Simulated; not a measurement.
# LuOI in 5 trial structures

LuOI was placed in 5 structures, taken from a database of computed structures, borrowed from other compounds or built from prototypes, and relaxed with PBEsol and then r2SCAN+rVV10 in a plane-wave code, symmetry kept. Energies are static, from a final single point; gaps are the least over its mesh and special points. Computed values for non-magnetic cells; some structures come from databases, others from prototypes and may be hypothetical.

| start | ends in | volume (Å³/atom) | energy, r2SCAN+rVV10 (meV/atom) | gap, r2SCAN+rVV10 (eV) | shaken (PBEsol) |
| --- | --- | --- | --- | --- | --- |
| PbFCl type | P4/nmm | 22.55 | 0 | 3.62 | returns (6 atoms) |
| CrClO type (No. 59) | Pmmn | 25.33 | 58 | 3.62 | returns (6 atoms) |
| AlClO type (No. 59) | Pmmn | 25.33 | 58 | 3.62 | returns (6 atoms) |
| database cell P4/nmm (6 atoms) | P4/nmm | 22.56 | 0 | 3.62 | returns (6 atoms) |
| LiBC type (No. 194) | P6_3/mmc | 19.12 | 2204 | metal | not tested |

Energies count from the lowest cell; the last column tells what a randomly displaced small cell does when relaxed without symmetry, which tests only the distortions that fit it.

Of the symmetric cells the lowest is the one started from PbFCl type, which ends in P4/nmm (No. 129), 58 meV an atom below the next (AlClO type (No. 59)). Other structures, not tried here, could lie lower.

The start from database cell P4/nmm (6 atoms) relaxes into the same structure as PbFCl type. The start from CrClO type (No. 59) relaxes into the same structure as AlClO type (No. 59).

The cells in order of energy (the first three):
- PbFCl type: P4/nmm, 22.55 Å³ an atom. O has 4 Lu at 2.20 Å; Lu has 4 O at 2.20 Å and 4 I at 3.30 Å; I has 4 Lu at 3.30 Å.
- AlClO type (No. 59): Pmmn, 25.33 Å³ an atom. Around Lu lie 4 O at 2.19–2.26 Å and 2 I at 2.97 Å; around I lie 2 Lu at 2.97 Å; around O lie 4 Lu at 2.19–2.26 Å.
- LiBC type (No. 194): P6_3/mmc, 19.12 Å³ an atom. Lu has 6 O at 3.07 Å and 6 I at 3.07 Å; I has 3 O at 2.59 Å and 6 Lu at 3.07 Å; O has 3 I at 2.59 Å and 6 Lu at 3.07 Å.

The lowest symmetric cell:
```
CELL_PARAMETERS angstrom
3.84227 0.00000 0.00000
0.00000 3.84227 0.00000
0.00000 0.00000 9.16511
ATOMIC_POSITIONS crystal
O 0.50000 0.50000 0.00000
O 0.00000 0.00000 0.00000
Lu 0.50000 0.00000 0.88405
Lu 0.00000 0.50000 0.11595
I 0.50000 0.00000 0.32099
I 0.00000 0.50000 0.67901
```

Spin-orbit coupling is left out, which matters wherever the heavy atoms make up the band edges.

Wall-clock times with 6 atoms in the input: r2SCAN+rVV10 single point (5 runs), 39 s to 2.3 min each; PBEsol relaxation (9 runs), 40 s to 6.5 min each; r2SCAN+rVV10 relaxation (5 runs), 2.3 to 7.3 min each. They ran on 2 threads of various AMD EPYC, Arm Neoverse and Intel Xeon processors. Launch command: `dft run input.yaml --threads 2 --pin off --max-ram 2211MiB --backend cpu --events-out ev --progress --plain --runs-dir out`. The times give a sense of scale, and aren't a controlled comparison. The hosts were shared, and the program was a development build.
